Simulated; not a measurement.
# MgRh under compression and expansion

```cif
data_structure
_symmetry_space_group_name_H-M 'Pm-3m'
_symmetry_Int_Tables_number 221
_cell_length_a 3.0992
_cell_length_b 3.0992
_cell_length_c 3.0992
_cell_angle_alpha 90.000
_cell_angle_beta 90.000
_cell_angle_gamma 90.000
_cell_volume 29.77
loop_
_atom_site_label
_atom_site_type_symbol
_atom_site_symmetry_multiplicity
_atom_site_Wyckoff_symbol
_atom_site_fract_x
_atom_site_fract_y
_atom_site_fract_z
_atom_site_occupancy
Mg1 Mg 1 a 0.00000 0.00000 0.00000 1
Rh1 Rh 1 b 0.50000 0.50000 0.50000 1
```

The runs use the primitive cell with vectors (3.099, 0.000, 0.000), (0.000, 3.099, 0.000), (0.000, 0.000, 3.099) Å, to which the k mesh refers.

The cell is COD entry 1539836, as deposited and not checked against the literature; nothing was relaxed.

Spin polarisation is left out, and whether a magnetic state lies lower isn't shown here.

All numbers below come from DFT, PBE, all-electron LAPW, scalar-relativistic.

For LAPW: a Γ-centred 13×13×13 k mesh, Fermi–Dirac smearing of 0.05 eV, basis error target 0.25 meV/atom, no spin polarisation.

The cell above is scaled evenly, with fractional coordinates and shape held.

```
V/V(cell)  V (Å³/atom)  P, LAPW (GPa)
   0.9600       14.289           8.39
   0.9800       14.586           5.39
   1.0000       14.884           2.70
   1.0200       15.182           0.28
   1.0400       15.479          -1.90
```

Q: What do Birch–Murnaghan fits to the pressures give?

A: LAPW: V0 = 15.22 Å³/atom, B0 = 116 GPa, B0′ = 4.5.

Timing: 5 timed runs behind this (inputs of 2 atoms) took 20 to 25 s of wall time each (median 20 s), on one thread (processor not recorded). The program was a development build.
